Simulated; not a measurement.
**TiAl: a relaxation**

Wanted: a converged relaxation for TiAl, and a check of what comes out. The structure is shown as the input types it.

Program: an electronic-structure code. Level of theory: DFT, LDA, PAW with the program's default frozen-core files, scalar-relativistic; relaxation of cell and atoms. These are calculated values, not measurements.

1 further run of the same task is left out (it didn't finish).

**1. The starting structure**

Symmetry: P4/mmm, No. 123, tetragonal system. Conventional cell: a = 2.837 Å, b = 2.837 Å, c = 4.059 Å, α = 90.00°, β = 90.00°, γ = 90.00°. Ti (site symmetry 4/mmm) is surrounded by 4 Ti at 2.84 Å and 8 Al at 2.85 Å. Al (site symmetry 4/mmm) has 4 Al at 2.84 Å and 8 Ti at 2.85 Å as nearest neighbours.

Structure file:

```cif
data_structure
_symmetry_space_group_name_H-M 'P 1'
_symmetry_Int_Tables_number 1
_cell_length_a 2.8373
_cell_length_b 2.8373
_cell_length_c 4.0591
_cell_angle_alpha 90.000
_cell_angle_beta 90.000
_cell_angle_gamma 90.000
_cell_volume 32.68
loop_
_atom_site_label
_atom_site_type_symbol
_atom_site_fract_x
_atom_site_fract_y
_atom_site_fract_z
_atom_site_occupancy
Ti1 Ti 0.00000 0.00000 0.00000 1
Al1 Al 0.50000 0.50000 0.50000 1
```

**2. The run**

input.yaml reads:

```yaml
crystal:
  lattice:
    - [2.8373, 0.0, 0.0]
    - [0.0, 2.8373, 0.0]
    - [0.0, 0.0, 4.0591]
  atoms:
    - { symbol: Ti, position: [0.0, 0.0, 0.0] }
    - { symbol: Al, position: [0.5, 0.5, 0.5] }
kpoints:
  mp_grid: { grid: [12, 12, 10] }
  KSPACING: 0.3
scf:
  occupations: { method: fermi_dirac, width: 0.08 }
  max_iter: 50
hamiltonian:
  xc: lda
  pseudopotentials: { kind: paw }
relax:
  f_tol: 0.002
  max_steps: 80
  cell: {}
output:
  forces: true
  stress: true
```

The run is started by

```sh
dft run input.yaml --threads 1 --pin off --max-ram 3072MiB --backend cpu --events-out ev --progress --plain --runs-dir out
```

What it wrote:

```text
Error: YAML parse error: error: line 11 column 3: unknown field `KSPACING`, expected one of mp_grid, list, band_path, initial_grid, further_shifts
  --> <input>:11:3
   |
 9 | kpoints:
10 |   mp_grid: { grid: [12, 12, 10] }
11 |   KSPACING: 0.3
   |   ^ unknown field `KSPACING`, expected one of mp_grid, list, band_path, initial_grid, further_shifts
12 | scf:
13 |   occupations: { method: fermi_dirac, width: 0.08 }
   |
```

It took 0.03 s on 1 thread of Intel Xeon Platinum 8259CL at 2.50GHz (Skylake/Cascade Lake), shared host; peak memory 0.028 GiB.

**3. Reading the log**

Nothing was computed: the input was turned down at the start. Its message: «line 11 column 3: unknown field `KSPACING`, expected one of mp_grid, list, band_path, initial_grid, further_shifts»

In the input, kpoints.KSPACING is 0.3. The key belongs to a different code's input format, or to another block.

Fix: delete kpoints.KSPACING.

**4. Again, with the input mended**

Other changes include scf.max_iter, output requests.

Edit input.yaml of step 2 so:

```diff
@@ -10,6 +10,4 @@
   mp_grid: { grid: [12, 12, 10] }
-  KSPACING: 0.3
 scf:
   occupations: { method: fermi_dirac, width: 0.08 }
-  max_iter: 50
 hamiltonian:
@@ -24 +22,5 @@
   stress: true
+  write_density: true
+  write_potential: true
+  elf: true
+  volumetric_format: npy
```

The run is started by

```sh
dft run input.yaml --threads 1 --pin off --max-ram 3072MiB --backend cpu --events-out ev --progress --plain --runs-dir out
```

The main lines of its log:

```text
[...]
Basis set: ecut = 420 eV, 657 PW (Γ)
[...]
k-points: 168 of 1440
[...]
SCF iter   1: F=—  HF=-2963.996670 eV  |F-HF|=—  |Δ(HF+E_count)|=         —  Δρ=4.96e-3  dr2=9.48e-3  ethr=1.77e-3  ⟨swp⟩=5.0  Hψ=10280  notcnv=0
preconditioner: auto → none  [metal: Δε(μ)=0.016 eV  Ē_g=5.186 eV  σ=0.080 eV  W_gap=0.05  n_scr=6 (ndim 8)  ℏωp=17.2 eV  f_vac=0.000  D(μ)=1.77/eV (n_scr^D=20)  sad-step TF]
SCF iter   2: F=—  HF=-2963.995942 eV  |F-HF|=—  |Δ(HF+E_count)|=   7.28e-4  Δρ=3.36e-3  dr2=6.02e-3  ethr=6.32e-5  ⟨swp⟩=1.0  Hψ=3360  notcnv=0
[...]
relax step   1: F+E_penalty+E_count = -2963.99485747 eV  Δ(F+E_penalty+E_count) = +0.000e0 eV  max|allowed force component| = 1.880e-31 eV/Å  Δτ_max = 0.0000 Å  P = -7.312 GPa  Ω = 32.677 Å³  (6 SCF iters, dr2 threshold 1.00e-7 eV, accepted)
[...]
Basis set: ecut = 420 eV, 585 PW (Γ)
[...]
relax step   2: F+E_penalty+E_count = -2964.02111711 eV  Δ(F+E_penalty+E_count) = -2.626e-2 eV  max|allowed force component| = 1.972e-31 eV/Å  Δτ_max = 0.0000 Å  P = +6.182 GPa  Ω = 29.281 Å³  energy of the carried Pulay correction = +1.210e-3 eV  (6 SCF iters
[...]
Basis set: ecut = 420 eV, 617 PW (Γ)
[...]
relax step   3: F+E_penalty+E_count = -2964.04523908 eV  Δ(F+E_penalty+E_count) = -2.412e-2 eV  max|allowed force component| = 1.159e-30 eV/Å  Δτ_max = 0.0000 Å  P = -0.522 GPa  Ω = 30.743 Å³  energy of the carried Pulay correction = +6.737e-4 eV  (6 SCF iters
[...]
relax step   4: F+E_penalty+E_count = -2964.04551681 eV  Δ(F+E_penalty+E_count) = -2.777e-4 eV  max|allowed force component| = 2.958e-31 eV/Å  Δτ_max = 0.0000 Å  P = -0.006 GPa  Ω = 30.618 Å³  energy of the carried Pulay correction = +7.190e-4 eV  (6 SCF iters
[...]
relax step   5: F+E_penalty+E_count = -2964.04552605 eV  Δ(F+E_penalty+E_count) = -9.240e-6 eV  max|allowed force component| = 1.541e-32 eV/Å  Δτ_max = 0.0000 Å  P = +0.009 GPa  Ω = 30.614 Å³  energy of the carried Pulay correction = +7.205e-4 eV  (6 SCF iters
[...]
SCF iter   5: F=-2964.045052 eV  HF=-2964.045052 eV  |F-HF|=9.09e-13  |Δ(HF+E_count)|=  4.55e-12  Δρ=7.71e-8  dr2=8.99e-13  ethr=1.00e-12  ⟨swp⟩=1.0  Hψ=2019  notcnv=0
SCF iter   6: F=-2964.045052 eV  HF=-2964.045052 eV  |F-HF|=9.09e-13  |Δ(HF+E_count)|=    0.00e0  Δρ=7.13e-9  dr2=7.01e-15  ethr=1.00e-12  ⟨swp⟩=3.0  Hψ=6489  notcnv=0
[...]
relax step   6: F+E_penalty+E_count = -2964.04505233 eV  Δ(F+E_penalty+E_count) = +4.737e-4 eV  max|allowed force component| = 1.602e-31 eV/Å  Δτ_max = 0.0000 Å  P = -0.026 GPa  Ω = 30.614 Å³  stress off target by 4.31e-2 GPa  SCF on the basis re-selected at t
[...]
SCF converged after 6 iterations
Free energy (F): -2964.045052 eV
[...]
E sigma→0 (E₀):  -2964.027064 eV
[...]
Fermi energy:    11.473004 eV
[...]
  P = ⅓ Tr σ = -0.0255 GPa (-0.255 kbar)
[...]
--- Relaxed structure (5 steps of the walk, 5 accepted, 1 SCFs on fresh bases) ---
[...]
```

Wall time 20 s (1 thread of Intel Xeon Platinum 8259CL at 2.50GHz (Skylake/Cascade Lake), shared host); peak memory 0.43 GiB.

Density in a lattice plane of the grid's cell (edges 2.77 and 3.99 Å, at 0.500 of the third edge), which holds Al.

Ten even steps from ' ' (0.06 e/Å³) to '@' (0.26 e/Å³):
```
%%%%####**++++++++++++++**####%%
%%%%####******************####%%
%%##############################
########%%%%%%%%%%%%%%%%%%######
####%%%%%%@@@@@@@@@@@@@@%%%%%%##
##%%%%@@@@@@@@@@%%@@@@@@@@@@%%%%
%%%%%%@@@@%%**++==++**%%@@@@%%%%
%%%%@@%%##++--......--++##%%@@%%
%%@@@@%%**--..      ..--**%%@@@@
%%@@@@%%++::          ::++%%@@@@
%%@@@@%%**--..      ..--**%%@@@@
%%%%@@%%##++--......--++##%%@@%%
%%%%%%@@@@%%**++==++**%%@@@@%%%%
##%%%%@@@@@@@@@@%%@@@@@@@@@@%%%%
####%%%%%%@@@@@@@@@@@@@@%%%%%%##
########%%%%%%%%%%%%%%%%%%######
%%##############################
%%%%####******************####%%
%%%%####**++++++++++++++**####%%
@@%%%%##**++++++++++++++**##%%%%
```
Columns run along the first of these edges and rows up along the second, over one cell in 16 and 20 even steps from the bottom left corner. Atoms in the plane (fractional): Al at (0.50, 0.50).

ELF in the same plane.

Ten even steps from '0' (0.01) to '9' (0.76):
```
3333456777654333
4444567888765444
5556678999876655
6677889999988776
7788899999998887
8888888777888888
8888764222467888
8988520000025889
9987410121014789
9986300222003689
9987410121014789
8988520000025889
8888764222467888
8888888777888888
7788899999998887
6677889999988776
5556678999876655
4444567888765444
3333456777654333
3333456676654333
```
Columns run along the first of these edges and rows up along the second, over one cell in 16 and 20 even steps from the bottom left corner. Atoms in the plane (fractional): Al at (0.50, 0.50).

Both are smooth fields of the valence electrons: close to the nuclei they are not physical.

The highest ELF values outside the cores: 0.76 beside Al, off the lines to its neighbours, 1.2 Å from Al; 0.70 on the Al–Al line, 1.4 Å from Al.

**5. Summary of results**

```
                           quantity                                      value
                          first try                                    refused
                              cause  a key that the program doesn't have there
                         second try                                  converged
energy (zero set by the potentials)                              -2964.0451 eV
                           pressure                                  -0.03 GPa
                    gap on the mesh                  none (metal on this mesh)
                      largest force                                 0.000 eV/Å
```

The second try converges.
